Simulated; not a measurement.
TeO2 (P4_12_12) from a database of computed structures, relaxed with r2SCAN in a plane-wave code. The symmetry is P4_12_12 (No. 92, tetragonal); conventional cell a = 4.844 Å, c = 7.704 Å, 15.07 Å³ an atom. Te is surrounded by 4 O at 1.88–2.13 Å; O is surrounded by 2 Te at 1.88–2.13 Å.

The axes x, y and z are those of this cell:
```
CELL_PARAMETERS angstrom
4.84449 0.00000 0.00000
0.00000 4.84449 0.00000
0.00000 0.00000 7.70394
ATOMIC_POSITIONS crystal
Te 0.97009 0.97009 0.50000
Te 0.52991 0.47009 0.75000
Te 0.47009 0.52991 0.25000
Te 0.02991 0.02991 0.00000
O 0.73807 0.86109 0.31600
O 0.26193 0.13891 0.81600
O 0.86109 0.73807 0.68400
O 0.36109 0.76193 0.06600
O 0.13891 0.26193 0.18400
O 0.23807 0.63891 0.43400
O 0.76193 0.36109 0.93400
O 0.63891 0.23807 0.56600
```

Unstrained: PBE gives an indirect gap of 3.039 eV, from Γ–X (0.70 of the way from Γ) to Γ–M (0.50 of the way from Γ); the least direct gap is 3.116 eV at Γ–M (0.50 of the way from Γ). r2SCAN gives an indirect gap of 3.431 eV, from Γ–X (0.70 of the way from Γ) to Γ–M (0.50 of the way from Γ); the least direct gap is 3.504 eV at Γ–M (0.50 of the way from Γ). The HSE06 gap is indirect, 4.160 eV (Γ–X (0.70 of the way from Γ) to Γ–M (0.50 of the way from Γ)), below the direct gap of 4.223 eV at Γ–M (0.50 of the way from Γ). Meshes: PBE 6×6×4, r2SCAN 6×6×4, HSE06 4×4×2. Strains are changes of length per length. After each strain the atoms were relaxed again with r2SCAN within the symmetry that the strain leaves, so tilts or polar shifts that break it weren't tested; points keep the names that they have in the unstrained zone. The values are computed, spin-unpolarised, and not measurements.

Problem. Apply uniaxial -1.0 % along z, other directions held. How far does the gap move, against the unstrained cell?

Solution. PBE: the gap goes from 3.039 to 3.039 eV (0.000 eV); the edges go from Γ–X (0.70) → Γ–M (0.50) to Γ–X (0.69) → Γ–M (0.51). HSE06: the gap goes from 4.160 to 4.154 eV (-0.006 eV); the edges go from Γ–X (0.70) → Γ–M (0.50) to Γ–X (0.69) → Γ–M (0.51).

Problem. Estimate what uniaxial +2.0 % along z, other directions held does to the gap.

Solution. PBE: the gap goes from 3.039 to 3.039 eV (0.000 eV); the edges go from Γ–X (0.70) → Γ–M (0.50) to Γ–X (0.72) → Γ–M (0.49). r2SCAN: the gap goes from 3.431 to 3.432 eV (+0.001 eV); the edges go from Γ–X (0.70) → Γ–M (0.50) to Γ–X (0.72) → Γ–M (0.49). HSE06: the gap goes from 4.160 to 4.171 eV (+0.011 eV); the edges go from Γ–X (0.70) → Γ–M (0.50) to Γ–X (0.72) → Γ–M (0.49). The r2SCAN energy rises by 1.5 meV an atom.

Problem. Estimate what uniaxial +1.0 % along z, other directions held does to the gap.

Solution. PBE: the gap goes from 3.039 to 3.039 eV (0.000 eV); the edges go from Γ–X (0.70) → Γ–M (0.50) to Γ–X (0.71) → Γ–M (0.49). r2SCAN: the gap goes from 3.431 to 3.431 eV (0.000 eV); the edges go from Γ–X (0.70) → Γ–M (0.50) to Γ–X (0.71) → Γ–M (0.49). The r2SCAN energy rises by 0.4 meV an atom.

Problem. Estimate what uniaxial -3.0 % along z, other directions held does to the gap.

Solution. PBE: the gap goes from 3.039 to 3.036 eV (-0.003 eV); the edges go from Γ–X (0.70) → Γ–M (0.50) to (0, 1/3, -1/8) → Γ–M (0.52). HSE06: the gap goes from 4.160 to 4.146 eV (-0.014 eV); the edges go from Γ–X (0.70) → Γ–M (0.50) to (0, 1/3, -1/8) → Γ–M (0.52).

Problem. Estimate what uniaxial -2.0 % along z, other directions held does to the gap.

Solution. PBE: the gap goes from 3.039 to 3.039 eV (0.000 eV); the edges go from Γ–X (0.70) → Γ–M (0.50) to (0, 0.344, -0.010) → Γ–M (0.51). HSE06: the gap goes from 4.160 to 4.150 eV (-0.010 eV); the edges go from Γ–X (0.70) → Γ–M (0.50) to (0, 0.344, -0.010) → Γ–M (0.51).

Problem. Estimate what uniaxial +3.0 % along z, other directions held does to the gap.

Solution. PBE: the gap goes from 3.039 to 3.040 eV (+0.001 eV); the edges go from Γ–X (0.70) → Γ–M (0.50) to Γ–X (0.72) → Γ–M (0.48). r2SCAN: the gap goes from 3.431 to 3.433 eV (+0.002 eV); the edges go from Γ–X (0.70) → Γ–M (0.50) to Γ–X (0.72) → Γ–M (0.48). HSE06: the gap goes from 4.160 to 4.176 eV (+0.016 eV); the edges go from Γ–X (0.70) → Γ–M (0.50) to Γ–X (0.72) → Γ–M (0.48). The r2SCAN energy rises by 3.2 meV an atom.

No spin-orbit coupling is included; it can move band edges with weight on the heavy atoms by tenths of an eV.

Where an edge lies off the special points, it is a point of the mesh or the k point where a search put PBE's edge or least direct gap, reused for the other functionals, whose own edges may lie a little apart.

The meshes of the hybrids are coarse, so their gaps aren't converged to the digits shown.

Wall-clock times with 12 atoms in the input: PBE single point (7 runs), 2.2 to 16 s each; r2SCAN single point (4 runs), 4.4 to 19 s each; HSE06 single point (6 runs), 51 to 75 s each. They ran on one NVIDIA H100 GPU, with 2 threads of AMD EPYC 7R13 (Zen 3). This isn't a like-for-like benchmark. The hosts were shared, and the program was a development build.
